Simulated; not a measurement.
The system is CsI.

```
CELL_PARAMETERS angstrom
4.56670 0.00000 0.00000
0.00000 4.56670 0.00000
0.00000 0.00000 4.56670
ATOMIC_POSITIONS crystal
Cs 0.00000 0.00000 0.00000
I 0.50000 0.50000 0.50000
```

```yaml
Program: an electronic-structure code
Task: relaxation of cell and atoms
Functional: RPBE
Potentials_or_basis: all-electron LAPW, scalar-relativistic
Basis_error_allowed: 0.001 eV/atom
k_mesh: 6 × 6 × 6
Occupations: fermi-dirac, width 0.05 eV
Spin: no spin polarisation
```

At the start: volume 47.62 Å³/atom.

How do energy, volume and symmetry change on relaxing?

Over 6 steps the energy falls by 53.8 meV/atom and the volume is 57.72 Å³/atom (+21.2 %); space group Pm-3m (No. 221, to 0.05 Å).

The path:
| step | energy change (eV) | largest force (eV/Å) | volume (Å³) |
| --- | --- | --- | --- |
| 1 | 0.0000 | 0.0000 | 95.24 |
| 2 | -0.0572 | 0.0000 | 100.86 |
| 3 | -0.1041 | 0.0000 | 111.22 |
| 4 | -0.1075 | 0.0000 | 114.57 |
| 5 | -0.1077 | 0.0000 | 115.43 |
| 6 | -0.1077 | 0.0000 | 115.43 |

Final structure:
```
CELL_PARAMETERS angstrom
4.86906 0.00000 0.00000
0.00000 4.86906 0.00000
0.00000 0.00000 4.86906
ATOMIC_POSITIONS crystal
Cs 0.00000 0.00000 0.00000
I 0.50000 0.50000 0.50000
```

Caveat: the volume moved by over 15 %; the volume moved by +21 % from the deposited cell, more than functionals usually miss.

Run time: the RPBE cell relaxation behind this (2 atoms in its input) needed 17 s of wall time on one thread of Arm Neoverse V2, with a peak memory of 0.26 GiB. Command: `dft run input.yaml --threads 1 --pin off --max-ram 3072MiB --backend cpu --events-out ev --progress --plain --runs-dir out`. The host was shared, and the program was a development build.
